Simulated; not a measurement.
A run of the program is set up as follows.

Contents of input.yaml:

```yaml
crystal:
  lattice:
    - [0.0, 2.8304, 2.8304]
    - [2.8304, 0.0, 2.8304]
    - [2.8304, 2.8304, 0.0]
  atoms:
    - { symbol: As, position: [0.75, 0.75, 0.75] }
    - { symbol: Al, position: [0.0, 0.0, 0.0] }
hamiltonian:
  xc: revpbe
  pseudopotentials: { kind: paw }
  dispersion: d4
kpoints:
  mp_grid: { grid: [8, 8, 8] }
scf:
  occupations: { method: fermi_dirac, width: 0.05 }
output:
  forces: true
  stress: true
relax:
  f_tol: 0.01
  max_steps: 40
  cell: { stress_tol: 0.05 }
```

Potentials or basis: built-in PAW.

The run is started by

```console
$ dft run input.yaml --threads 2 --pin off --max-ram 5632MiB --backend cpu --events-out ev --progress --plain --runs-dir out
```

(1) What does it give for the relaxed cell?

(2) What does it give for the relaxed volume?

Results:

(1) a = 3.990 Å, b = 3.990 Å, c = 3.990 Å, α = 60.00°, β = 60.00°, γ = 60.00°.

(2) 22.46 Å³/atom.

Caveat: the PAW data sets come from PBE, with cores solved anew for the run's functional, which leaves a small shift of forces and pressure.

The revPBE+D4 cell relaxation behind this (2 atoms in its input) needed 18 s on 2 threads of Intel Xeon at 2.5 GHz (Skylake/Cascade Lake), with a peak memory of 0.35 GiB. The host was shared with other jobs. The program was a development build.
